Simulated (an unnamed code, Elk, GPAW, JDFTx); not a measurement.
Fitting the PBE energy curve of CdS

Space group F-43m (No. 216). a = 5.833 Å, b = 5.833 Å, c = 5.833 Å, α = 90.00°, β = 90.00°, γ = 90.00°
```csv
atom,site,symmetry,x,y,z
Cd,4a,-43m,0.0000,0.0000,0.0000
S,4c,-43m,0.2500,0.2500,0.2500
```

The cell was scaled at fixed shape and fractions and run with JDFTx, PseudoDojo-SR-PBE-0.5-standard with smoothed tails, cutoff 1388 eV; PBE, k mesh 8 × 8 × 8 on the cell of 2 atoms, fermi-dirac occupations of 0.05 eV, no spin polarisation, no spin-orbit coupling. Energies are those that the program minimises, any entropy of the smearing included.

```tsv
V (Å³/atom)	energy over the lowest row (meV/atom)
23.3192	57.80
23.8154	37.04
24.3115	?
24.8077	10.27
25.3038	3.29
25.8000	0.00
26.2961	0.04
```

Task: Fit the third-order Birch-Murnaghan form, give V0, B0 and B′, and predict the energy left open.

Result: With y = (V0/V)^(2/3), E = E0 + (9 V0 B0/16) [(y - 1)³ B′ + (y - 1)² (6 - 4y)]. Least squares through the rows shown give V0 = 26.0395 Å³/atom, E0 = -0.37 meV, B0 = 53.56 GPa (1 eV/Å³ = 160.218 GPa) and B′ = 4.51, with a largest miss of 0.01 meV. At V = 24.3115 the form with these constants gives 21.37 meV; the run gave 21.37 meV an atom. Other set-ups at this level, from all their volumes (Å³/atom, GPa): unnamed code, unnamed-code PAW (earlier soft set): V0 26.030, B0 53.4; Elk, all-electron APW+lo, large basis: V0 26.040, B0 53.63; GPAW, GPAW PAW data sets (gpaw-data 1.2.1): V0 25.928, B0 54.08; the unnamed code, all-electron LAPW, scalar-relativistic: V0 26.035, B0 53.44. Measured volume: 24.71 Å³/atom at 300 K (a printed reference work), so the fit lies +5.4 % from it. The runs are for a static lattice.

Wall time of the runs with 2 atoms in the input, where recorded: PBE equation of state in the unnamed code (2 runs), 12 to 88 s each on one thread. They ran on various Arm Neoverse and Intel Xeon processors. The hosts were shared, so the times are rough. The unnamed code was a development build.
